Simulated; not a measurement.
Write the native input for the program that does the following.

```yaml
Task: relaxation of cell and atoms
Functional: HF
Dispersion: D3(BJ)
Potentials_or_basis: built-in PAW
Cutoff: "420 eV (not typed: the program's choice for these potentials)"
k_mesh: 5 × 5 × 5
Occupations: gaussian, width 0.01 eV
Spin: no spin polarisation
```

The system is NaH.

```
Na H
1.0
     0.00000    2.44000    2.44000
     2.44000    0.00000    2.44000
     2.44000    2.44000    0.00000
Na H
1 1
Direct
  0.00000 0.00000 0.00000
  0.50000 0.50000 0.50000
```

The input as run:

input.yaml

```yaml
crystal:
  lattice:
    - [0.0, 2.44, 2.44]
    - [2.44, 0.0, 2.44]
    - [2.44, 2.44, 0.0]
  atoms:
    - { symbol: Na, position: [0.0, 0.0, 0.0] }
    - { symbol: H, position: [0.5, 0.5, 0.5] }
hamiltonian:
  xc: hf
  pseudopotentials: { kind: paw }
  dispersion: d3bj
kpoints:
  mp_grid: { grid: [5, 5, 5] }
scf:
  occupations: { method: gaussian, width: 0.01 }
output:
  forces: true
  stress: true
relax:
  f_tol: 0.01
  max_steps: 40
  cell: { stress_tol: 0.05 }
```

Potentials or basis: built-in PAW.

Command:

```console
$ dft run input.yaml --threads 2 --pin off --max-ram 5632MiB --backend cpu --events-out ev --progress --plain --runs-dir out
```

Results of the run:

```
Relaxed volume                         : 10.90 Å³/atom
Relaxed cell                           : a = 3.135 Å, b = 3.135 Å, c = 3.135 Å, α = 60.00°, β = 60.00°, γ = 60.00°
Space group after relaxing (to 0.05 Å) : Fm-3m (No. 225)
Energy gained by relaxing              : 104.0 meV/atom
Ionic steps                            : 6
Pressure after relaxing                : 0.0 GPa
Band gap on the k mesh                 : 13.77 eV, indirect (least direct gap 14.38 eV)
```

Caveat: the k mesh is coarse (spacing up to 0.45 Å⁻¹), so the values aren't converged, least of all with exact exchange; the volume moved by over 15 %; odd divisions of the mesh miss points on the zone boundary, where band edges often lie, so the gap on the mesh can be too wide; the plane-wave basis is chosen anew once the cell has moved, so the energies of steps on either side of that aren't comparable; the volume moved by -25 % from the deposited cell, more than functionals usually miss; the PAW data sets come from PBE, with cores solved anew for the run's functional, which leaves a small shift of forces and pressure.

It took 20 s on 2 threads of Arm Neoverse V2, on a shared host, peak memory 0.46 GiB.
